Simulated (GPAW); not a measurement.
# AlP (F-43m) in GPAW: notebook

Runs on AlP. Level: PBE. Tasks: dielectric tensor.

All numbers are computed with GPAW 26.7.0; they aren't measurements. Logs are shortened: lines on timing, memory, paths and dates and some standing lists are left out, and cuts for length are marked. The log counts tension as positive stress, the text compression.

**The experiment to reproduce.**

From a printed reference work, textbook, for a bulk crystal of AlP: high-frequency dielectric constant 7.56.

The runs below are set against these values where they give the same quantity.

### 1 The structure

Symmetry: F-43m, No. 216, cubic system. Conventional cell: a = 5.340 Å, b = 5.340 Å, c = 5.340 Å, α = 90.00°, β = 90.00°, γ = 90.00°. P (site symmetry -43m) is surrounded by 4 Al at 2.31 Å. Around Al (site symmetry -43m) lie 4 P at 2.31 Å.

### 2 Dielectric tensor, PBE

The input, run.py:

```python
import numpy as np
from ase.dft.bandgap import bandgap
from ase.io import read, write
from gpaw import GPAW, PW
from gpaw.response.df import DielectricFunction

atoms = read('POSCAR')

calc = GPAW(mode=PW(450),
            xc='PBE',
            kpts={'size': (7, 7, 7), 'gamma': True},
            occupations={'name': 'fermi-dirac', 'width': 0.001},
            nbands=11,
            convergence={'density': 1e-06},
            maxiter=150,
            txt='gpaw.txt')
atoms.calc = calc
energy = atoms.get_potential_energy()
calc.write('gs.gpw')
write('result.traj', atoms)
print(f'Energy: {energy:.6f} eV')
print('Fermi level:', round(calc.get_fermi_level(), 4), 'eV')
print(f'Gap: {bandgap(calc)[0]:.4f} eV, direct: {bandgap(calc, direct=True)[0]:.4f} eV')

for size in [(21, 21, 21)]:
    name = 'x'.join(str(n) for n in size)
    dense = calc.fixed_density(kpts={'size': size, 'gamma': True},
                               nbands=30, convergence={'bands': 24, 'eigenstates': 1e-7},
                               update_fermi_level=True, txt=f'dense-{name}.txt')
    dense.write(f'{name}.gpw', mode='all')
    df = DielectricFunction(f'{name}.gpw', frequencies=np.array([0.0]), hilbert=False, eta=0.001,
                            ecut=80, nbands=24, intraband=False, txt=f'df-{name}.txt')
    for xc in ['RPA']:
        for direction in ['x', 'y', 'z', [0, 1, 1], [1, 0, 1], [1, 1, 0]]:
            e0, e = df.get_macroscopic_dielectric_constant(xc=xc, direction=direction)
            print(f'{name} {xc} {direction}: {e0:.4f} without, {e:.4f} with local fields')
```

The input, POSCAR:

```
AlP
1.0
    0.0000000000      2.6698619393      2.6698619393
    2.6698619393      0.0000000000      2.6698619393
    2.6698619393      2.6698619393      0.0000000000
P Al
1 1
Direct
    0.7500000000      0.7500000000      0.7500000000
    0.0000000000      0.0000000000      0.0000000000
```

Potentials or basis: GPAW PAW data sets (gpaw-data 1.2.1), pw.

The run is started by

```bash
> OMP_NUM_THREADS=1 python run.py
```

gpaw.txt:

```text
__  _  _
 | _ |_)|_||  |
 |__||  | ||/\| - 26.7.0

Input parameters:
  mode=PW(ecut=450.00000000000006),
  convergence={'density': 1e-06},
  kpts=MonkhorstPack(size=(7, 7, 7), gamma=True),
  maxiter=150,
  nbands=11,
  occupations=Occupations(name='fermi-dirac', width=0.001),
  xc=XC(name='PBE')

Diagonalizing LCAO Hamiltonian
Converting LCAO to pw mode

                    P

       Al

Atoms  # Å, Bohr magnetons
|   | symbol |        x |        y |        z |    initial magnetic moments |
|---|--------|----------|----------|----------|-----------------------------|
| 0 |      P | 4.004793 | 4.004793 | 4.004793 | ( 0.0000,  0.0000,  0.0000) |
| 1 |     Al | 0.000000 | 0.000000 | 0.000000 | ( 0.0000,  0.0000,  0.0000) |

Unit cell  # Å
| periodic |        x |        y |        z |  lengths |    angles |
|----------|----------|----------|----------|----------|-----------|
|      yes | 0.000000 | 2.669862 | 2.669862 | 3.775755 | 60.000000 |
|      yes | 2.669862 | 0.000000 | 2.669862 | 3.775755 | 60.000000 |
|      yes | 2.669862 | 2.669862 | 0.000000 | 3.775755 | 60.000000 |

Number of symmetries: 24
Symmetry operations  # r_c * U_cc + t_c -> r_c
|    | kind |            matrix            |
|----|------|------------------------------|
|  0 |  E   |  1, 0, 0,  0, 1, 0,  0, 0, 1 |
|  1 |  σ   |  1, 0, 0,  0, 0, 1,  0, 1, 0 |
|  2 |  σ   |  1, 0,-1,  0, 1,-1,  0, 0,-1 |
|  3 |  C3  |  1, 0,-1,  0, 0,-1,  0, 1,-1 |
|  4 |  C3  |  1,-1, 0,  0,-1, 1,  0,-1, 0 |
|  5 |  σ   |  1,-1, 0,  0,-1, 0,  0,-1, 1 |
|  6 |  σ   |  0, 1, 0,  1, 0, 0,  0, 0, 1 |
|  7 |  C3  |  0, 1, 0,  0, 0, 1,  1, 0, 0 |
|  8 |  C2  |  0, 1,-1,  1, 0,-1,  0, 0,-1 |
|  9 |  S4  |  0, 1,-1,  0, 0,-1,  1, 0,-1 |
| 10 |  C3  |  0, 0, 1,  1, 0, 0,  0, 1, 0 |
| 11 |  σ   |  0, 0, 1,  0, 1, 0,  1, 0, 0 |
| 12 |  S4  |  0, 0,-1,  1, 0,-1,  0, 1,-1 |
| 13 |  C3  |  0, 0,-1,  0, 1,-1,  1, 0,-1 |
| 14 |  S4  |  0,-1, 1,  1,-1, 0,  0,-1, 0 |
| 15 |  C2  |  0,-1, 1,  0,-1, 0,  1,-1, 0 |
| 16 |  C3  |  0,-1, 0,  1,-1, 0,  0,-1, 1 |
| 17 |  S4  |  0,-1, 0,  0,-1, 1,  1,-1, 0 |
| 18 |  S4  | -1, 1, 0, -1, 0, 1, -1, 0, 0 |
| 19 |  C3  | -1, 1, 0, -1, 0, 0, -1, 0, 1 |
| 20 |  C3  | -1, 0, 1, -1, 1, 0, -1, 0, 0 |
| 21 |  S4  | -1, 0, 1, -1, 0, 0, -1, 1, 0 |
| 22 |  σ   | -1, 0, 0, -1, 1, 0, -1, 0, 1 |
| 23 |  C2  | -1, 0, 0, -1, 0, 1, -1, 1, 0 |

BZ-sampling:
  Number of BZ points: 343
  Number of IBZ points: 20

  Monkhorst-Pack size: [7, 7, 7]
  Monkhorst-Pack shift: [0, 0, 0]

K-points  # in reciprocal-cell coordinates
|     |                                coordinates |     weight |
|-----|--------------------------------------------|------------|
|   0 | (  0.00000000,   0.00000000,   0.00000000) | 0.00291545 |
|   1 | (  0.14285714,   0.14285714,   0.00000000) | 0.01749271 |
|   2 | (  0.14285714,   0.14285714,   0.14285714) | 0.02332362 |
|   3 | (  0.28571429,   0.14285714,   0.14285714) | 0.03498542 |
|   4 | (  0.28571429,   0.28571429,   0.00000000) | 0.01749271 |
|   5 | (  0.28571429,   0.28571429,   0.14285714) | 0.06997085 |
|   6 | (  0.28571429,   0.28571429,   0.28571429) | 0.02332362 |
|   7 | (  0.42857143,  -0.28571429,  -0.28571429) | 0.03498542 |
|   8 | (  0.42857143,   0.28571429,  -0.42857143) | 0.13994169 |
|   9 | (  0.42857143,   0.28571429,  -0.28571429) | 0.06997085 |
| ... |                                            |            |
|  19 | (  0.42857143,   0.42857143,   0.42857143) | 0.02332362 |

Plane wave coefficients: 869
Cutoff: 450.00000000000006 eV

Spin-components: 1 (collinear spins)
Bands:           11
Projectors:      10
Spin-degeneracy: 2
Datatype:        complex128

Parallelization:
  kpt:    1
  domain: 1
  band:   1

Density:
  Valence electrons: 8.0
  Components: 1
  Grid points: [20 20 20]
  Charge: 0.0  # |e|

Potential:
  Grid points: [20 20 20]

species:
  P:
    name:    Phosphorus
    Z:       15.0
    valence: 5
    core:    10
    charge:  0.0  # [|e|]
    compensation charges:
      type: gauss
      rc: 0.30  # [Å]
      lmax: 2
    cutoffs:
      filter: 1.69  # [Å]
      core: 1.81  # [Å]
    projectors
    | kind |    occ | energy [eV] | rcut [Å] |
    |------|--------|-------------|----------|
    |   3s |  2.000 |     -13.968 |    0.953 |
    |   3p |  3.000 |      -5.506 |    0.953 |
    |    s |        |      13.244 |    0.953 |
    |    p |        |      21.705 |    0.953 |
    |    d |        |       0.000 |    0.953 |

    Using partial waves for P as LCAO basis

  Al:
    name:    Aluminium
    Z:       13.0
    valence: 3
    core:    10
    charge:  0.0  # [|e|]
    compensation charges:
      type: gauss
      rc: 0.34  # [Å]
      lmax: 2
    cutoffs:
      filter: 1.91  # [Å]
      core: 2.36  # [Å]
    projectors
    | kind |    occ | energy [eV] | rcut [Å] |
    |------|--------|-------------|----------|
    |   3s |  2.000 |      -7.753 |    1.085 |
    |   3p |  1.000 |      -2.712 |    1.085 |
    |    s |        |      19.459 |    1.085 |
    |    p |        |      24.499 |    1.085 |
    |    d |        |       0.000 |    1.085 |

    Using partial waves for Al as LCAO basis

Reference energy: -15906.336924  # eV

eigensolver:
  PPCG
  Converge bands: occupied
  niter=2

density mixing:
  MSR1-Mixer
  Pratt-step length: 0.05
  Maximum mixing coefficient: 0.75
  Old densities: 10
  SVD Regularization: 0.005
  Good broyden scale: 1.0
  Trust region scale: 1.0
  Backstep threshold: 4.0
  History deletion threshold: 6.0
  Fourier metric: weight=20.0, sigma=0.015

occupation numbers:
  Fermi-Dirac:
    width: 0.0010  # eV

poisson solver:
  ecut: 3600.0000000000005  # eV

xc functional:
  name: PBE with 2 nearest neighbor stencil

convergence criteria:
- Maximum integral of absolute [dens]ity change: 1e-06 electrons / valence electron
- Maximum [total energy] change in last 3 cyles: 0.0005 eV / valence electron
- Maximum integral of absolute [eigenst]ate change: 4e-08 eV^2 / valence electron
maximum number of iterations: 150

SCF iterations
|iter     | |      energy | eigst |  dens |
|---------|-|-------------|-------|-------|
|iter:   1| |  -10.488251 | -0.20 |       |
|iter:   2| |  -10.439788 | -2.35 | -0.77 |
|iter:   3| |  -10.227351 | -1.72 | -0.80 |
|iter:   4| |  -10.229477 | -3.20 | -1.48 |
|iter:   5| |  -10.229936c| -4.35 | -2.03 |
|iter:   6| |  -10.229965c| -5.92 | -2.76 |
|iter:   7| |  -10.229966c| -7.59c| -3.72 |
|iter:   8| |  -10.229966c| -8.65c| -4.18 |
|iter:   9| |  -10.229966c| -9.33c| -5.31 |
|iter:  10| |  -10.229966c| -9.78c| -5.80 |
|iter:  11| |  -10.229966c|-10.69c| -6.86c|

Converged in 11 steps
Energy contributions relative to reference atoms: (reference = -15906.336924)

Energy contributions:
  Kinetic:          21.414841
  Coulomb:         -18.249886
  Zero:             -0.026460
  External:          0.000000
  Xc:              -13.368461
  Entropy:          -0.000000
  Spinorbit:         0.000000
  ----------------------------
  Free energy:     -10.229966
  Extrapolated:    -10.229966

dipole moment: (-6.144359, -6.144359, -6.144359)  # |e|*Ang

Fermi level: 6.250
Eigenvalues  # (at kpt = [0.000, 0.000, 0.000])
| band index |      eig [eV] | occ [0-2] |
|------------|---------------|-----------|
|          0 |        -7.042 |     2.000 |
|          1 |         4.864 |     2.000 |
|          2 |         4.864 |     2.000 |
|          3 |         4.864 |     2.000 |
|          4 |         8.745 |     0.000 |
|          5 |         9.512 |     0.000 |
|          6 |         9.512 |     0.000 |
|          7 |         9.512 |     0.000 |
|          8 |        13.741 |     0.000 |
|          9 |        13.741 |     0.000 |
|         10 |        15.667 |     0.000 |

Gap: 1.579 eV
Transition (v -> c):
  (s=0, k=0, n=3, [0.00, 0.00, 0.00]) -> (s=0, k=16, n=4, [0.43, 0.43, 0.00])
Direct/indirect transitions are different
Direct gap: 3.750 eV
Transition at: (s=0, k=16, n=3, [0.43, 0.43, 0.00])
# Writing to gs.gpw (mode='')
```

It took 1.7 min on 1 thread of Arm Neoverse V1, shared host; peak memory 0.41 GiB.

Results:

| Quantity | Value |
| --- | --- |
| Free energy | -10.2300 eV |
| Band gap on the k mesh | 1.58 eV, indirect (least direct gap 3.75 eV) |
| Electronic dielectric tensor (diagonal) | 7.44 |

Electronic dielectric tensor:
```
7.44 0.00 0.00
0.00 7.44 0.00
0.00 0.00 7.44
```

Caveat: the long-wavelength limit can be off by a per cent or two; an odd mesh through Γ misses points on the zone boundary, where band edges often lie.

### 3 Dielectric tensor, PBE

This run uses another cell than the first one, of 19.44 Å³/atom, 1.021 times its volume.

run.py is that of step 2.

The input, POSCAR:

```
AlP
1.0
    0.0000000000      2.6886644034      2.6886644034
    2.6886644034      0.0000000000      2.6886644034
    2.6886644034      2.6886644034      0.0000000000
P Al
1 1
Direct
    0.7500000000      0.7500000000      0.7500000000
    0.0000000000      0.0000000000      0.0000000000
```

Potentials or basis: GPAW PAW data sets (gpaw-data 1.2.1), pw.

The run is started by

```bash
> OMP_NUM_THREADS=1 python run.py
```

gpaw.txt:

```text
__  _  _
 | _ |_)|_||  |
 |__||  | ||/\| - 26.7.0

Input parameters:
  mode=PW(ecut=450.00000000000006),
  convergence={'density': 1e-06},
  kpts=MonkhorstPack(size=(7, 7, 7), gamma=True),
  maxiter=150,
  nbands=11,
  occupations=Occupations(name='fermi-dirac', width=0.001),
  xc=XC(name='PBE')

Diagonalizing LCAO Hamiltonian
Converting LCAO to pw mode

                    P

       Al

Atoms  # Å, Bohr magnetons
|   | symbol |        x |        y |        z |    initial magnetic moments |
|---|--------|----------|----------|----------|-----------------------------|
| 0 |      P | 4.032997 | 4.032997 | 4.032997 | ( 0.0000,  0.0000,  0.0000) |
| 1 |     Al | 0.000000 | 0.000000 | 0.000000 | ( 0.0000,  0.0000,  0.0000) |

Unit cell  # Å
| periodic |        x |        y |        z |  lengths |    angles |
[... 167 lines left out ...]
|iter:   1| |  -10.524725 | -0.21 |       |
|iter:   2| |  -10.477116 | -2.34 | -0.77 |
|iter:   3| |  -10.269820 | -1.73 | -0.81 |
|iter:   4| |  -10.271857 | -3.23 | -1.48 |
|iter:   5| |  -10.272279c| -4.36 | -2.03 |
|iter:   6| |  -10.272311c| -5.90 | -2.76 |
|iter:   7| |  -10.272312c| -7.54c| -3.71 |
|iter:   8| |  -10.272312c| -8.64c| -4.18 |
|iter:   9| |  -10.272312c| -9.26c| -5.26 |
|iter:  10| |  -10.272312c| -9.70c| -5.75 |
|iter:  11| |  -10.272312c|-10.64c| -6.84c|

Converged in 11 steps
Energy contributions relative to reference atoms: (reference = -15906.336924)

Energy contributions:
  Kinetic:          19.258653
  Coulomb:         -16.534830
  Zero:             -0.024825
  External:          0.000000
  Xc:              -12.971310
  Entropy:          -0.000000
  Spinorbit:         0.000000
  ----------------------------
  Free energy:     -10.272312
  Extrapolated:    -10.272312

dipole moment: (-6.231346, -6.231346, -6.231346)  # |e|*Ang

Fermi level: 6.103
Eigenvalues  # (at kpt = [0.000, 0.000, 0.000])
| band index |      eig [eV] | occ [0-2] |
|------------|---------------|-----------|
|          0 |        -7.110 |     2.000 |
|          1 |         4.668 |     2.000 |
|          2 |         4.668 |     2.000 |
|          3 |         4.668 |     2.000 |
|          4 |         8.364 |     0.000 |
|          5 |         9.288 |     0.000 |
|          6 |         9.288 |     0.000 |
|          7 |         9.288 |     0.000 |
|          8 |        13.523 |     0.000 |
|          9 |        13.523 |     0.000 |
|         10 |        15.315 |     0.000 |

Gap: 1.620 eV
Transition (v -> c):
  (s=0, k=0, n=3, [0.00, 0.00, 0.00]) -> (s=0, k=16, n=4, [0.43, 0.43, 0.00])
Direct/indirect transitions are different
Direct gap: 3.697 eV
Transition at: (s=0, k=0, n=3, [0.00, 0.00, 0.00])
# Writing to gs.gpw (mode='')
```

stdout:

```text
Energy: -10.272312 eV
Fermi level: 6.1033 eV
Gap: 1.6203 eV, direct: 3.6966 eV
21x21x21 RPA x: 8.6205 without, 7.4395 with local fields
21x21x21 RPA y: 8.6205 without, 7.4395 with local fields
21x21x21 RPA z: 8.6205 without, 7.4395 with local fields
21x21x21 RPA [0, 1, 1]: 8.6205 without, 7.4395 with local fields
21x21x21 RPA [1, 0, 1]: 8.6205 without, 7.4395 with local fields
21x21x21 RPA [1, 1, 0]: 8.6205 without, 7.4395 with local fields
```

df-21x21x21.txt:

```text
FrequencyGridDescriptor(from 0.000 to 0.000 eV, 1 points)
FrequencyGridDescriptor(from 0.000 to 0.000 eV, 1 points)

Calculating chi0 body with:
    Ground state adapter containing:
    Number of spins: 1
    Number of kpoints: 9261
    Number of irreducible kpoints: 286
    Number of completely occupied states: 4
    Number of partially occupied states: 4

    Linear response parametrization:
    q_c: [0.0, 0.0, 0.0]
    Number of frequency points: 1
    Planewave cutoff: 80.0
    Number of bands: 24
    Number of planewaves: 59
    Broadening (eta): 0.001

Integrating chi0 body.

Symmetries of q_c:
    Direct symmetries (Uq -> q): 24
    Indirect symmetries (TUq -> q): 24
In total 48 allowed symmetries.

Integral kind: response function

Calculating chi0 optical extensions with:
    Ground state adapter containing:
    Number of spins: 1
    Number of kpoints: 9261
    Number of irreducible kpoints: 286
    Number of completely occupied states: 4
    Number of partially occupied states: 4

    Linear response parametrization:
    Number of frequency points: 1
    Planewave cutoff: 80.0
    Number of bands: 24
    Number of planewaves: 59
    Broadening (eta): 0.001
Integrating chi0 head and wings.

Symmetries of q_c:
    Direct symmetries (Uq -> q): 24
    Indirect symmetries (TUq -> q): 24
In total 48 allowed symmetries.

Integral kind: response function wings

Finished calculating chi0
```

Run time: 1.8 min. Hardware: 1 thread of Arm Neoverse V1, shared host; peak memory 0.42 GiB.

Results:

* Free energy: -10.2723 eV
* Band gap on the k mesh: 1.62 eV, indirect (least direct gap 3.70 eV)
* Electronic dielectric tensor (diagonal): 7.44

Electronic dielectric tensor:
```
7.44 0.00 0.00
0.00 7.44 0.00
0.00 0.00 7.44
```

Caveat: the long-wavelength limit can be off by a per cent or two; an odd mesh through Γ misses points on the zone boundary, where band edges often lie.

(Part 1 of 2 ends here.)
